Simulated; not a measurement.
LuAsO4: gradients before and after relaxing the atoms

Start: a COD entry, taken as it stands.

Space group I4_1/amd:1 (No. 141); a = 6.9490, c = 6.2270 Å.

| site | Wyckoff | site symmetry | x | y | z |
| --- | --- | --- | --- | --- | --- |
| Lu | 4a | -4m2 | 0.0000 | 0.5000 | 0.2500 |
| As | 4b | -4m2 | 0.0000 | 0.0000 | 0.5000 |
| O | 16h | .m. | 0.0000 | 0.1833 | 0.3239 |

One atom of each set is listed; the run and its k-mesh use a cell of 12 atoms with edges of 5.82, 5.82, 5.82 Å.

Level of theory: DFT, PBE, plane waves and PAW, scalar-relativistic, 420 eV cutoff, Γ-centred 5×5×5 k-points, Fermi–Dirac smearing 0.02 eV.

The largest force at the start is 0.76 eV/Å. Relaxing the ions at fixed cell moves them by 0.019 Å at most (atom 9, O) and 0.016 Å rms.

```json
{"site": "Lu", "moved (Å)": "0.000", "first shell before": "8 O at 2.25–2.39 Å", "first shell after": "8 O at 2.24–2.37 Å", "V_zz before (10²¹ V/m²)": "2.50", "η before": "0.00"}
{"site": "As", "moved (Å)": "0.000", "first shell before": "4 O at 1.68 Å", "first shell after": "4 O at 1.70 Å", "V_zz before (10²¹ V/m²)": "-3.08", "η before": "0.00"}
{"site": "O", "moved (Å)": "0.019", "first shell before": "1 As at 1.68 Å, 2 Lu at 2.25–2.39 Å", "first shell after": "1 As at 1.70 Å, 2 Lu at 2.24–2.37 Å", "V_zz before (10²¹ V/m²)": "12.43", "η before": "0.18"}
```

Problem. What are V_zz and η after the relaxation?

Solution. 

```tsv
site	V_zz after	η after	change of V_zz
Lu	2.94	0.00	+0.44
As	-3.09	0.00	-0.01
O	12.85	0.16	+0.42
```

The largest change of V_zz is on Lu, from 2.50 to 2.94. In per cent, |V_zz| changes by +18 on Lu, 0 on As, +3 on O (all sites that start above 0.5).

Without spin–orbit coupling the gradients at and beside Lu can be off by some per cent, at some sites by more.
Before: At this cell the PBE pressure is 7 GPa, so with PBE the cell would grow if it were relaxed.
After: At this cell the PBE pressure is 6 GPa, so with PBE the cell would grow if it were relaxed.

Run times: of two timed runs behind this (inputs of 12 atoms), the shorter took 41 s of wall time and the longer 92 s, on one thread of Intel Xeon at 2.5 GHz (Skylake/Cascade Lake). Launch command: `dft run input.yaml --threads 1 --pin off --max-ram 3072MiB --backend cpu --events-out ev --progress --plain --runs-dir out`. The hosts were shared, and the program was a development build.
